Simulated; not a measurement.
# AlIr: convergence with k mesh

The system is AlIr.

```
Ir Al
1.0
     2.99455    0.00000    0.00000
     0.00000    2.99455    0.00000
     0.00000    0.00000    2.99455
Ir Al
1 1
Cartesian
  1.4973 1.4973 1.4973
  0.0000 0.0000 0.0000
```

The cell comes from a database or a generator and needn't be the stable form of this composition.

```yaml
Program: an electronic-structure code
Task: convergence study
Functional: r2SCAN
Potentials_or_basis: built-in PAW
Cutoff: "500 eV (not typed: the program's choice for these potentials)"
k_mesh: 3 × 3 × 3
Occupations: fermi-dirac, width 0.05 eV
Spin: no spin polarisation
```

These are the settings of the first run; the series varies k mesh, with any setting tied to it.

Hardware: 2 threads of Arm Neoverse V2, on a shared host.

Question: The values tried are 3 × 3 × 3, 4 × 4 × 4, 5 × 5 × 5, 6 × 6 × 6, 8 × 8 × 8, 10 × 10 × 10, 12 × 12 × 12, 14 × 14 × 14, loosest first. From which on does the gap on the mesh stay within 0.01 eV of the tightest run that finished?

Answer: From 6 × 6 × 6 on.

| k mesh | energy less the tightest run, at zero smearing (meV/atom) | pressure (GPa) | gap on the mesh (eV) | SCF cycles | CPU time (s) | peak memory (GiB) |
| --- | --- | --- | --- | --- | --- | --- |
| 3 × 3 × 3 | -186.26 | -2.30 | 2.228 | 6 | 1 | 0.31 |
| 4 × 4 × 4 | 161.73 | 2.10 | 0.000 | 7 | 1.3 | 0.32 |
| 5 × 5 × 5 | -47.25 | -1.26 | 1.238 | 6 | 1.2 | 0.32 |
| 6 × 6 × 6 | 28.65 | 0.31 | 0.000 | 6 | 1.6 | 0.32 |
| 8 × 8 × 8 | 6.89 | -0.41 | 0.000 | 6 | 2 | 0.33 |
| 10 × 10 × 10 | 2.25 | -0.15 | 0.000 | 6 | 2.8 | 0.35 |
| 12 × 12 × 12 | 0.12 | -0.45 | 0.000 | 6 | 3.8 | 0.37 |
| 14 × 14 × 14 | 0.00 | -0.35 | 0.000 | 6 | 4.9 | 0.39 |

Against the tightest run, the energy stays within 1 meV/atom from 12 × 12 × 12 on; the pressure stays within 0.1 GPa from 12 × 12 × 12 on. Meshes of other sizes hit other points, so gaps and Fermi surfaces needn't settle smoothly. The tightest run that finished is the yardstick and may itself not be fully converged.

Caveat, for the tightest run too: the PAW data sets come from PBE, with cores solved anew for the run's functional, which leaves a small shift of forces and pressure. The run has no spin-orbit coupling, so splittings on Ir are missing.
